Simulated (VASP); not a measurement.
# Zr2Ga under changes of volume

One of the cells (20.795 Å³/atom); the others are scaled copies at fixed shape and fractional positions:

```
Zr Ga
1.0
    -3.37621    3.37621    2.73650
     3.37621   -3.37621    2.73650
     3.37621    3.37621   -2.73650
Zr Ga
4 2
Direct
  0.34570 0.15430 0.50000
  0.84570 0.34570 0.19140
  0.65430 0.84570 0.50000
  0.15430 0.65430 0.80860
  0.25000 0.25000 0.00000
  0.75000 0.75000 0.00000
```

- Program: VASP 6.6.1
- Functional: PBE
- Potentials or basis: VASP PAW PBE potentials, release 64 (Zr_sv, Ga_d)
- Cutoff: 520 eV
- k mesh: 6 × 6 × 6
- Occupations: fermi-dirac, width 0.05 eV
- Spin: no spin polarisation

| volume (Å³/atom) | energy over the lowest point (meV/atom) | pressure (GPa) | largest force (eV/Å) |
| --- | --- | --- | --- |
| 19.164 | ? | ? | ? |
| 19.572 | 14.30 | 5.5 | 0.142 |
| 19.980 | 3.52 | 3.0 | 0.102 |
| 20.795 | 0.00 | -1.5 | 0.038 |
| 21.203 | 6.16 | -3.4 | 0.013 |
| 21.611 | 16.97 | -5.1 | 0.008 |

Task: What does the run at 19.164 Å³/atom give?

Result: Energy over the lowest point 31.91 meV/atom; pressure 8.3 GPa; largest force 0.188 eV/Å.

Worked out: A Birch-Murnaghan fit of order 3 (a polynomial in V^(-2/3)) to the other rows has its minimum at 20.51 Å³/atom with B0 = V·E''(V) = 108 GPa and B' = 3.9 at fixed shape and positions, which overstates the stiffness. It gives 31.92 meV/atom at 19.164 Å³/atom, against the run's 31.91, and -dE/dV = 8.4 GPa, against 8.3.

Energies are extrapolated to zero smearing.

Cost: 6 timed runs behind this (PBE equation of state; inputs of 6 atoms) took 2.4 to 4.2 min of wall time each (median 3.7 min), on one MPI rank of Intel Xeon Platinum 8488C (Sapphire Rapids). Launch command: `mpirun -np 1 vasp_std > vasp.out`. The hosts were shared with other jobs.
